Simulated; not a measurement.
**Molecular dynamics of Al2HgS4**

Method: PBEsol, scalar-relativistic; no spin polarisation; PAW, 420 eV, Γ-centred 3×3×3 mesh, 0.05 eV Gaussian smearing. The datasets are the program's generated set soft_2.

The chain of runs began from a cell as deposited in COD, expanded in volume.

A 1×1×2 supercell of the relaxed crystal (14 atoms) starts from its ideal positions with Maxwell–Boltzmann velocities for 150 K; NVT with a Langevin thermostat, time step 3.0 fs.

```yaml
crystal:
  lattice:
    - [-2.750035102, 2.750035102, 5.116246148]
    - [2.750035102, -2.750035102, 5.116246148]
    - [5.5000702039, 5.5000702039, -10.2324922959]
  atoms:
    - { symbol: Al, position: [0.5, 0.5, 0.0] }
    - { symbol: Al, position: [0.75, 0.25, 0.25] }
    - { symbol: Hg, position: [0.0, 1.0, 0.0] }
    - { symbol: S, position: [0.4093151008, 0.4084572811, 0.2716323019] }
    - { symbol: S, position: [0.5915427189, 0.1348073227, 0.0004289099] }
    - { symbol: S, position: [0.8651926773, 0.866050497, 0.2283676981] }
    - { symbol: S, position: [0.133949503, 0.5906848992, 0.4995710901] }
    - { symbol: Al, position: [0.5, 0.5, 0.5] }
    - { symbol: Al, position: [0.75, 0.25, 0.75] }
    - { symbol: Hg, position: [0.0, 1.0, 0.5] }
    - { symbol: S, position: [0.4093151008, 0.4084572811, 0.7716323019] }
    - { symbol: S, position: [0.5915427189, 0.1348073227, 0.5004289099] }
    - { symbol: S, position: [0.8651926773, 0.866050497, 0.7283676981] }
    - { symbol: S, position: [0.133949503, 0.5906848992, 0.9995710901] }
basis:
  ecutwfc: 420
  ecutrho_ratio: 4
kpoints:
  mp_grid: { grid: [3, 3, 3] }
hamiltonian:
  xc: pbesol
scf:
  occupations: { method: gaussian, width: 0.05 }
output:
  forces: true
  stress: true
  eigenvalues: true
md:
  timestep: 3.0
  n_steps: 20
  ensemble: nvt_langevin
  temperature: 150
  initial_velocities: maxwell_boltzmann
  seed: 891728
```

Launched as:
```sh
dft run input.yaml --threads 8 --pin off --max-ram 12288MiB --backend cpu --events-out ev --progress --plain --runs-dir out
```

Question: How do temperature, potential energy and pressure develop over the first steps?

Answer: Kinetic energy flows into the lattice: the temperature goes from 139 K to a minimum of 66 K at 57 fs and stands at 72 K after 60 fs, with the potential energy 14 meV/atom over the start. Starting from the bottom of their wells, the modes swing together and trade kinetic for potential energy, and the thermostat adds or takes energy besides: kinetic plus potential energy has changed by 5 meV/atom at the last step. On so few atoms its random kicks make the temperature jump from step to step. The run is far too short for thermal averages. The temperature counts 3N degrees of freedom, and the pressure holds the kinetic part.

```tsv
t (fs)	T (K)	E_pot − E_pot(0) (meV/atom)	P (GPa)	rms shift (Å)
0.0	139	0.0	0.10	0.000
3.0	151	0.5	0.15	0.010
6.0	141	1.8	0.20	0.019
9.0	128	3.6	0.25	0.028
12.0	105	5.5	0.26	0.036
15.0	101	7.1	0.27	0.043
18.0	92	8.4	0.26	0.049
21.0	86	9.1	0.23	0.055
24.0	83	9.1	0.17	0.059
27.0	89	8.7	0.10	0.063
30.0	96	8.2	0.04	0.067
33.0	89	8.1	-0.02	0.071
36.0	89	8.5	-0.08	0.075
39.0	85	9.2	-0.14	0.078
42.0	89	10.0	-0.18	0.082
45.0	93	11.1	-0.21	0.085
48.0	102	12.2	-0.24	0.088
51.0	98	13.0	-0.26	0.092
54.0	75	13.6	-0.30	0.094
57.0	66	14.0	-0.33	0.097
60.0	72	14.0	-0.32	0.098
```

Question: At t = 30.0 fs the atoms stand as follows. Give the forces (eV/Å).
```xyz
14
Lattice="-2.750 2.750 5.116 2.750 -2.750 5.116 5.500 5.500 -10.232" Properties=species:S:1:pos:R:3 pbc="T T T"
Al   -0.019    0.020    5.225
Al    0.041    2.699    2.569
Hg    2.763   -2.768    5.138
S     1.544    1.508    1.385
S    -1.266    1.285    3.766
S     1.296    1.267    6.512
S     3.986    1.466   -1.414
Al    2.718    2.782   -0.081
Al    2.812    5.517   -2.546
Hg    5.471    0.029   -0.036
S     4.268    4.195   -3.664
S     1.456    4.036   -1.463
S     4.031    3.994    1.390
S     6.734    4.293   -6.459
```

Answer: 
```tsv
atom	Fx	Fy	Fz
Al1	-0.06	-0.08	-0.61
Al2	-0.39	0.11	-0.24
Hg3	-0.16	0.32	0.06
S4	-0.13	-0.05	-0.02
S5	0.34	-0.34	-0.12
S6	0.25	-0.11	0.50
S7	0.10	0.33	-0.05
Al8	0.18	0.08	0.45
Al9	-0.33	0.10	0.02
Hg10	0.21	-0.04	0.11
S11	-0.14	0.04	0.04
S12	0.19	0.04	0.07
S13	-0.11	-0.20	-0.12
S14	0.07	-0.22	-0.08
```

It took about 15 core-minutes on a shared host.

No spin–orbit coupling, a notable omission for heavy elements.
